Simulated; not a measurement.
BN: the effect of functional

BN:

```
N B
1.0
     2.49824    0.00000    0.00000
    -1.24912    2.16354    0.00000
     0.00000    0.00000    6.63570
N B
2 2
Direct
  0.66667 0.33333 0.25000
  0.33333 0.66667 0.75000
  0.66667 0.33333 0.75000
  0.33333 0.66667 0.25000
```

Alike in all runs:

* Program: an electronic-structure code
* Task: band structure
* Potentials or basis: all-electron LAPW, scalar-relativistic
* Basis error allowed: 0.002 eV/atom
* k mesh: 12 × 12 × 4
* Occupations: fermi-dirac, width 0.05 eV
* Spin: no spin polarisation

Problem. One run gave: gap on the mesh 4.18 eV; pressure 2.1 GPa. Which functional did it use?
A. r2SCAN
B. LDA
C. PBEsol

Solution. C.

```csv
functional,cutoff,gap on the mesh (eV),pressure (GPa)
PBEsol,480 eV (chosen from the basis error),4.18,2.1
LDA,483 eV (chosen from the basis error),4.09,-2.8
r2SCAN,480 eV (chosen from the basis error),4.84,1.1
```

Caveats: this functional lacks dispersion, which binds the layers, so the pressure and a relaxed spacing across them are unreliable (some runs).

Wall times with 4 atoms in the input: LDA band structure, 20 s; PBEsol band structure, 21 s; r2SCAN band structure, 23 s. They ran on 2 threads of Intel Xeon at 2.5 GHz (Skylake/Cascade Lake). The times give a sense of scale, and aren't a controlled comparison. The hosts were shared with other jobs. The program was a development build.
